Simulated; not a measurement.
**What a change of settings does to a run on MgO**

The structure is an experimental refinement, used without relaxation. It was measured hot, at 1305 K.

First run: DFT, r2SCAN, all-electron LAPW, scalar-relativistic.

Command: `dft run input.yaml --threads 1 --pin off --max-ram 2048MiB --backend cpu --events-out ev --progress --plain --runs-dir out` The run took 9.3 s on 1 thread of Arm Neoverse V1 (shared host), peak memory 0.31 GiB.

```yaml
crystal:
  lattice:
    - [0.0, 2.13515, 2.13515]
    - [2.13515, 0.0, 2.13515]
    - [2.13515, 2.13515, 0.0]
  atoms:
    - { symbol: Mg, position: [0.0, 0.0, 0.0] }
    - { symbol: O, position: [0.5, 0.5, 0.5] }
kpoints:
  mp_grid: { grid: [11, 11, 11] }
  band_path:
    path:
      - [0.0, 0.0, 0.0]
      - [0.5, 0.0, 0.5]
      - [0.625, 0.25, 0.625]
      - [0.375, 0.375, 0.75]
      - [0.0, 0.0, 0.0]
      - [0.5, 0.5, 0.5]
      - [0.5, 0.25, 0.75]
      - [0.5, 0.0, 0.5]
    npoints: 5
scf:
  occupations: { method: fermi_dirac, width: 0.01 }
hamiltonian:
  xc: r2scan
  pseudopotentials: { kind: all_electron, lapw: { basis_error: 0.001 } }
output:
  forces: true
  stress: true
  eigenvalues: true
```

Result: converged; pressure -7.13 GPa; gap on the k mesh 5.22 eV (the mesh can miss the band edges); 7 SCF iterations.

The input is then changed:

```diff
@@ -7,4 +7,5 @@
     - { symbol: Mg, position: [0.0, 0.0, 0.0] }
     - { symbol: O, position: [0.5, 0.5, 0.5] }
+  symmetry: { detect: false }
 kpoints:
   mp_grid: { grid: [11, 11, 11] }
@@ -21,5 +22,5 @@
     npoints: 5
 scf:
-  occupations: { method: fermi_dirac, width: 0.01 }
+  occupations: { method: fermi_dirac, width: 0.15 }
 hamiltonian:
   xc: r2scan
```

Question: What does the second run give?

Answer: It converged; pressure -7.13 GPa; gap on the k mesh 5.22 eV (the mesh can miss the band edges); 7 SCF iterations.
